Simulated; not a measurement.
What moves the pressure of ZrRu?

```yaml
crystal:
  lattice:
    - [3.25000, 0.00000, 0.00000]
    - [0.00000, 3.25000, 0.00000]
    - [0.00000, 0.00000, 3.25000]
  atoms:
    - { symbol: Zr, position: [0.50000, 0.50000, 0.50000] }
    - { symbol: Ru, position: [0.00000, 0.00000, 0.00000] }
```

Atoms are numbered in the order listed.

The cell is COD entry 1539013, as deposited and not checked against the literature; nothing was relaxed.

Computed with DFT, PBE, all-electron LAPW, scalar-relativistic.

Settings: a Γ-centred 13×13×13 k mesh, Fermi–Dirac smearing of 0.08 eV, basis error target 0.25 meV/atom, no spin polarisation.

In this reference run the pressure is 3.5 GPa (positive in compression). Each change below is made alone, on the same k mesh, with fractional coordinates held unless an atom is moved; x, y and z are the Cartesian axes.

(1) One change shifts the pressure by +2.7 GPa. Which?
A. volume scaled by 1.025
B. volume scaled by 0.975
C. no relativity
D. functional lda
E. spin-orbit coupling on
F. functional pbesol

Answers

(1) C. The others give: volume scaled by 1.025, -4.6 GPa; volume scaled by 0.975, +5.3 GPa; spin-orbit coupling on, +0.1 GPa; functional pbesol, -6.7 GPa; functional lda, -10.9 GPa.

Time and hardware: 7 timed runs behind this (inputs of 2 atoms) took 31 s to 7.1 min of wall time each (median 42 s), on one thread of Arm Neoverse V1 or Intel Xeon Platinum 8488C (Sapphire Rapids). The hosts were shared, so the times are rough. The program was a development build.
